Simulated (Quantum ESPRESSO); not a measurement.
# MnSe: zone-centre phonons under several settings

```xyz
2
Lattice="0.0000 2.7343 2.7343 2.7343 0.0000 2.7343 2.7343 2.7343 0.0000" Properties=species:S:1:pos:R:3 pbc="T T T"
Se    2.7343    2.7343    2.7343
Mn    0.0000    0.0000    0.0000
```

The cell is a database's computed one.

All runs used Quantum ESPRESSO 7.5; k mesh 8 × 8 × 8; relaxed cell; collinear spin, ferromagnetic start; cutoff 612 eV.

| level | potentials | occupations | volume (Å³/atom) | pressure (GPa) | lowest optical mode without the field (cm⁻¹) |
| --- | --- | --- | --- | --- | --- |
| LDA | GBRV 1.5 LDA | gaussian, width 0.272 eV | ? | -0.1 | ? |
| PBEsol | GBRV 1.5 PBEsol | cold, width 0.272 eV | 18.30 | 0.0 | 182 |

**Question.** What stands in the row left open?

**Answer.** Volume 16.54 Å³/atom; lowest optical mode without the field 207 cm⁻¹.

Caveats: the mesh is thin for the phonons of a metal; a cell with one magnetic atom can't hold antiferromagnetic order, which such compounds often take; the volume moved by over 15 % at a fixed basis, so the end points are rough (some runs).

For the row left open. Caveat: the mesh is thin for the phonons of a metal; the volume moved by over 15 % at a fixed basis, so the end points are rough; a cell with one magnetic atom can't hold antiferromagnetic order, which such compounds often take.

Wall time of the runs: PBEsol phonon run, 9.7 min on one thread of Intel Xeon 6975P-C (Granite Rapids); LDA phonon run, 13 min on one thread of Arm Neoverse V1. Each time covers all that its run computed. The hosts were shared with other jobs, which can slow a run.
